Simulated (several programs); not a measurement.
## GaAs (P6_3mc) from semi-empirical methods to plane-wave DFT

GaAs (P6_3mc) from a database of computed structures, relaxed with r2SCAN in the unnamed code, was computed with several methods. It is hexagonal, P6_3mc (No. 186); a = 3.995 Å, c = 6.583 Å in the conventional setting, 22.75 Å³ an atom. Around Ga lie 4 As at 2.45–2.46 Å; around As lie 4 Ga at 2.45–2.46 Å. No spin polarisation and no zero-point or thermal motion.

```cif
data_structure
_symmetry_space_group_name_H-M 'P 1'
_symmetry_Int_Tables_number 1
_cell_length_a 3.9949
_cell_length_b 3.9949
_cell_length_c 6.5830
_cell_angle_alpha 90.000
_cell_angle_beta 90.000
_cell_angle_gamma 120.000
_cell_volume 90.99
loop_
_atom_site_label
_atom_site_type_symbol
_atom_site_fract_x
_atom_site_fract_y
_atom_site_fract_z
_atom_site_occupancy
Ga1 Ga 0.33333 0.66667 0.00005 1
Ga2 Ga 0.66667 0.33333 0.50005 1
As1 As 0.33333 0.66667 0.37395 1
As2 As 0.66667 0.33333 0.87395 1
```

Gaps and times are for a single point on this cell; volume and bulk modulus come from each method's own relaxation or energy curve at fixed shape, which is too stiff where a cell has free coordinates or axes. Times are rough, from shared hosts (Arm Neoverse N1; Arm Neoverse V1). Each method has its own mesh and cell size. A double dagger marks a value from a curve with shape and coordinates held. PM6 (MOPAC), PM7 (MOPAC), GFN1-xTB (tblite), GFN2-xTB (tblite) treat a cluster of cells at its zone centre, which samples few k points: where these miss a band edge, the gap comes out too large for that reason alone. Gaps from k meshes are read at a limited set of points (mesh, symmetry points, PBE's band edges), so each method's own least gap may be somewhat smaller. Force fields have no electrons; where one was fitted to this phase, its volume and modulus reflect the fit. xTB and the PM methods were fitted mostly to molecules, and can miss a solid's gap by electronvolts. Minimal bases can be far off for gaps. Times of the plane-wave ladder aren't listed, since it ran on unlike processors and cards. GLLB-SC's gap includes the derivative discontinuity. G0W0 is at finite bands, cutoff and mesh. d marks a direct gap, i an indirect one (no mark: not told apart), a dash a value that wasn't computed or didn't pass its checks.

```
                               method              kind  gap (eV)  own volume (Å³/atom)  bulk modulus (GPa)  atoms computed  processor time
                               PBEsol         semilocal         –                 22.63                   –               4               –
              GaAs.bop.table (LAMMPS)       force field         –                 22.71                 75‡               4               –
 light PBE (260 eV and a coarse mesh)  light plane-wave    0.43 d                     –                   –               4             3 s
                    GFN1-xTB (tblite)     tight binding      0.55                     –                   –         cluster               –
                    GFN2-xTB (tblite)     tight binding      2.74                     –                   –         cluster               –
                       PBE/SZV (CP2K)       small basis    0.74 d                24.77‡                 62‡               4               –
                          PM7 (MOPAC)    semi-empirical      5.41                22.56‡                116‡         cluster               –
                                  PBE         semilocal    0.47 d                 23.68                 59‡               4               –
               PBE/single zeta (GPAW)       small basis    0.44 d                     –                   –               4               –
                                  LDA         semilocal    0.24 d                     –                   –               4               –
                      PBE/DZVP (CP2K)       small basis    0.44 d                24.06‡                 59‡               4               –
                       GLLB-SC (GPAW)   model potential      0.97                     –                   –               4               –
                               r2SCAN         semilocal    0.97 d                 22.75                 72‡               4               –
                          PM6 (MOPAC)    semi-empirical      2.64                     –                   –         cluster               –
                              PBE+SOC         semilocal    0.36 d                     –                   –               4               –
                                HSE06            hybrid    1.36 d                     –                   –               4               –
                                 PBE0            hybrid    1.94 d                     –                   –               4               –
   G0W0@PBE (120 eV screening cutoff)         many-body      1.20                     –                   –               4               –
   G0W0@LDA (140 eV screening cutoff)         many-body      1.04                     –                   –               4               –
G0W0@r2SCAN (140 eV screening cutoff)         many-body      1.47                     –                   –               4               –
 G0W0@HSE06 (140 eV screening cutoff)         many-body      1.65                     –                   –               4               –
```

Against HSE06 (1.36 eV) and with closed or daggered gaps left aside, the nearest gap at the points sampled is that of G0W0@r2SCAN (140 eV screening cutoff) (+0.11 eV) and the farthest that of PM7 (MOPAC) (+4.05 eV). HSE06 is only a yardstick of convenience, and nearness to it can be luck.

Volumes against r2SCAN's: PBEsol -0.5 %, GaAs.bop.table (LAMMPS) -0.1 %, PBE +4.1 %.

Only the rows marked +SOC include spin-orbit coupling.
